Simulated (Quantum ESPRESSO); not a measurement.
Runs of Quantum ESPRESSO 7.5 on Mo4C3. The cell holds a slab with vacuum, 7 atoms: a = 2.912 Å, b = 2.912 Å, c = 23.461 Å, α = 90.00°, β = 90.00°, γ = 120.00°. 

```tsv
k mesh	mesh quality	gap on the mesh (eV)	largest force (eV/Å)	work function (eV)
12 × 12 × 1	not flagged	none	1.12	(a)
8 × 8 × 1	not flagged	none	1.12	4.67
6 × 6 × 1	coarse	none	1.11	4.72
10 × 10 × 1	not flagged	none	1.07	(b)
```

Alike in all rows: task work function; level PBE; potentials or basis PseudoDojo 0.4.1 SR PBE standard; no spin polarisation; cell as given; cutoff (eV) 1116; smearing fermi-dirac 0.05 eV.

Question: Fill in the values left out.

Answer: (a) 4.51; (b) 4.53.

Caveats: some runs use coarse meshes.

A k mesh can miss the band edges, and the runs leave out spin-orbit coupling on Mo.

A gap of «none» marks a metal or a gap under the smearing width.

Cost: 4 timed runs behind this took 1.8 to 4.2 min of wall time each, on 2 MPI ranks of Arm Neoverse V1. The hosts were shared with other jobs, which can slow a run.
